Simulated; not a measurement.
Runs of the program on TaCuN2. It takes space group R-3m (No. 166, trigonal). The conventional cell has a = 3.136 Å, b = 3.136 Å, c = 17.438 Å, α = 90.00°, β = 90.00°, γ = 120.00°. Ta (site symmetry -3m) is surrounded by 6 N at 1.99 Å. Cu (site symmetry -3m) is surrounded by 2 N at 2.08 Å. N (site symmetry 3m) is surrounded by 3 Ta at 1.99 Å and 1 Cu at 2.08 Å.

```csv
task,level,cell,cutoff (eV),basis error allowed,gap on the mesh (eV),pressure (GPa),largest force (eV/Å)
single point,PBE,"atoms moved at random, drawn with an rms of 0.05 Å",503,0.001 eV/atom,1.19,26.8,7.19
band structure,r2SCAN,as given,415,0.002 eV/atom,1.32,20.7,6.69
single point,PBE,as given,449,0.001 eV/atom,1.01,24.1,(a)
band structure,PBEsol,as given,414,0.002 eV/atom,0.94,17.3,(b)
band structure,LDA,as given,415,0.002 eV/atom,0.92,12.3,6.28
```

Alike in all rows: potentials or basis all-electron LAPW, scalar-relativistic; no spin polarisation; k mesh 10 × 10 × 10; smearing fermi-dirac 0.05 eV.

**Question.** Fill in the values left out.

**Answer.** (a) 6.55; (b) 6.38.

Caveats: spin-orbit coupling is left out, which moves the levels of the heavy elements; forces of over 1 eV/Å show positions far from the minimum, so gaps and moduli don't describe the material at rest (some runs); so large a pressure means that the cell lies far from this level's equilibrium, or that cutoff or potentials fall short (some runs).

A k mesh can miss the band edges, and the runs leave out spin-orbit coupling on Ta.

Wall-clock times with 4 atoms in the input: PBEsol band structure, 67 s; LDA band structure, 71 s; r2SCAN band structure, 81 s; PBE single point (2 runs), 1.7 to 16 min each. They ran on 2 threads of Arm Neoverse V1 or Arm Neoverse V2. Launch command of the longest: `dft run input.yaml --threads 2 --pin off --max-ram 6144MiB --backend cpu --events-out ev --progress --plain --runs-dir out`. This isn't a like-for-like benchmark. The hosts were shared, and the program was a development build.
